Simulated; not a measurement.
Input and command of a calculation (plane waves; scalar-relativistic PAW potentials unless the input names others):

```yaml
crystal:
  lattice:
    - [10.9094347849, 0.0, 0.0]
    - [0.0, 3.9588705154, 0.0]
    - [0.0, 0.0, 4.3883960957]
  atoms:
    - { symbol: Sn, position: [0.1176558967, 0.25, 0.0960558245] }
    - { symbol: Sn, position: [0.8823441033, 0.75, 0.9039441755] }
    - { symbol: Sn, position: [0.3823441033, 0.75, 0.5960558245] }
    - { symbol: Sn, position: [0.6176558967, 0.25, 0.4039441755] }
    - { symbol: Se, position: [0.856994152, 0.25, 0.4769926796] }
    - { symbol: Se, position: [0.143005848, 0.75, 0.5230073204] }
    - { symbol: Se, position: [0.643005848, 0.75, 0.9769926796] }
    - { symbol: Se, position: [0.356994152, 0.25, 0.0230073204] }
basis:
  ecutwfc: 420
kpoints:
  mp_grid: { grid: [4, 8, 8] }
hamiltonian:
  xc: pbe
  dispersion: d3bj
  hubbard: { sites: [{ species: Se, l: p, u_eff: 20.0 }] }
scf:
  occupations: { method: gaussian, width: 0.05 }
  max_iter: 100
output:
  forces: true
  eigenvalues: true
  stress: true
```

```bash
dft run input.yaml --threads 2 --pin off --max-ram 5120MiB --backend cpu --events-out ev --progress --plain --runs-dir out
```

Abridged log:
```
Basis set: ecut = 420 eV, 3711 PW (Γ), exchange–correlation on 150×54×60 points (8 copies of the dense FFT grid, shifted against one another)
Bands: 72, of which v1, the nominal top of the filled ones, is band 60 counted from 1 (59 counted from 0)
Symmetry: 8 space group operations
k-points: 75 of 256
SCF iter   1: F=—  HF=-45935.941755 eV  |F-HF|=—  |Δ(HF+E_count)|=         —  Δρ=4.16e-2  dr2=3.37e0  ethr=2.79e-3  ⟨swp⟩=1.2  Hψ=26551  notcnv=0
SCF iter   2: F=—  HF=-45941.022914 eV  |F-HF|=—  |Δ(HF+E_count)|=    5.08e0  Δρ=3.00e-2  dr2=2.33e0  ethr=2.79e-3  ⟨swp⟩=2.2  Hψ=7051  notcnv=0  defer=6
SCF iter   3: F=—  HF=-45943.640945 eV  |F-HF|=—  |Δ(HF+E_count)|=    2.62e0  Δρ=7.80e-3  dr2=8.09e-2  ethr=1.94e-3  ⟨swp⟩=3.1  Hψ=8519  notcnv=0  defer=457
SCF iter   4: F=—  HF=-45943.760975 eV  |F-HF|=—  |Δ(HF+E_count)|=   1.20e-1  Δρ=3.04e-3  dr2=1.37e-2  ethr=6.74e-5  ⟨swp⟩=3.0  Hψ=9980  notcnv=0  defer=475
SCF iter   5: F=—  HF=-45943.770548 eV  |F-HF|=—  |Δ(HF+E_count)|=   9.57e-3  Δρ=9.00e-4  dr2=1.53e-3  ethr=1.14e-5  ⟨swp⟩=2.0  Hψ=8319  notcnv=0  defer=475
SCF iter   6: F=—  HF=-45943.771149 eV  |F-HF|=—  |Δ(HF+E_count)|=   6.01e-4  Δρ=1.81e-4  dr2=5.68e-5  ethr=1.28e-6  ⟨swp⟩=2.0  Hψ=9444  notcnv=0  defer=475
SCF iter   7: F=—  HF=-45943.771162 eV  |F-HF|=—  |Δ(HF+E_count)|=   1.34e-5  Δρ=7.71e-5  dr2=1.65e-5  ethr=4.74e-8  ⟨swp⟩=2.0  Hψ=9425  notcnv=0  defer=475
SCF iter   8: F=—  HF=-45943.771170 eV  |F-HF|=—  |Δ(HF+E_count)|=   8.28e-6  Δρ=2.47e-5  dr2=1.07e-6  ethr=1.37e-8  ⟨swp⟩=2.0  Hψ=9425  notcnv=0  defer=475
SCF iter   9: F=—  HF=-45943.771171 eV  |F-HF|=—  |Δ(HF+E_count)|=   8.48e-7  Δρ=6.22e-6  dr2=1.12e-7  ethr=8.96e-10  ⟨swp⟩=2.0  Hψ=7925  notcnv=0  defer=475
SCF iter  10: F=-45943.771171 eV  HF=-45943.771171 eV  |F-HF|=4.29e-10  |Δ(HF+E_count)|=   1.04e-7  Δρ=1.28e-6  dr2=3.78e-9  ethr=8.33e-11  ⟨swp⟩=11.8  Hψ=24144  notcnv=0
SCF 1 converged in 10 iterations: F = -45943.771171 eV  dr2 = 3.78e-9
SCF converged after 10 iterations
Free energy (F): -45943.771171 eV
Harris-Foulkes:  -45943.771171 eV  (|F-HF|=4.29e-10)
Internal energy: -45943.771171 eV  (E = F + TS)
E sigma→0 (E₀):  -45943.771171 eV
Fermi energy:    9.614244 eV
  E_disp       = -3.269739  (pairwise vdW)
--- Forces (eV/Å), atoms counted from 1 ---
  atom   1  Sn    -1.25131437     0.00000000    -0.50345177
  atom   2  Sn     1.25131437     0.00000000     0.50345177
  atom   3  Sn     1.25131437     0.00000000    -0.50345177
  atom   4  Sn    -1.25131437     0.00000000     0.50345177
  atom   5  Se    -0.01419862     0.00000000    -0.39618178
  atom   6  Se     0.01419862     0.00000000     0.39618178
  atom   7  Se     0.01419862     0.00000000    -0.39618178
  atom   8  Se    -0.01419862     0.00000000     0.39618178
--- Stress (GPa, compression-positive) ---
       16.219027       0.000000       0.000000
        0.000000      15.702916       0.000000
        0.000000       0.000000      10.787668
  P = ⅓ Tr σ = 14.2365 GPa (142.365 kbar)
Occupation matrices written to <dir>
```

**Question.** Find the fault.

**Answer.** The fault is an enormous or negative U (hamiltonian.hubbard: not typed → {"sites": [{"species": "Se", "l": "p", "u_eff": 20.0}]}, the first being the value of the sound run). Setting it back cures it. The run converged all the same, with an energy at zero smearing 4.4 eV/atom above the reference's (the Hamiltonian itself differs), pressure 14.24 GPa, largest force 1.349 eV/Å, gap on the mesh 1.93 eV, so convergence alone doesn't show that an input is right. A reference run from the same start on usual settings converged with pressure 7.16 GPa, largest force 0.671 eV/Å, gap on the mesh 0.46 eV.

It took 46 s on 2 threads of Arm Neoverse V2 (shared host), peak memory 1.5 GiB.